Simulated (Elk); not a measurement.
Crystal: AlAs.

```
As Al
1.0
     0.00000    2.83040    2.83040
     2.83040    0.00000    2.83040
     2.83040    2.83040    0.00000
As Al
1 1
Direct
  0.75000 0.75000 0.75000
  0.00000 0.00000 0.00000
```

Base run:

| Property | Result |
| --- | --- |
| Program | Elk 11.2.3 (patched build) |
| Functional | LDA |
| Potentials or basis | APW+lo |
| rgkmax | 8 |
| k mesh | 8 × 8 × 8 |
| Occupations | fermi-dirac, width 0.05 eV |
| Spin | no spin polarisation |

Its results: band gap on the k mesh 1.35 eV, indirect (least direct gap 1.84 eV).

Problem. The run is repeated on the same cell with these changes: functional from LDA to TB-mBJ. What comes out?

Solution. Band gap on the k mesh 2.17 eV, indirect (least direct gap 3.16 eV).

Caveats: some core charge leaks from the spheres; this is a model potential without an energy functional, so only levels have meaning (some runs).

Wall times with 2 atoms in the input: LDA band structure, 32 s; TB-mBJ band structure, 2.1 min. They ran on 2 threads of Arm Neoverse V1. Launch command: `OMP_NUM_THREADS=2 elk`. Each time covers all that its run computed. The hosts were shared with other jobs, which can slow a run.
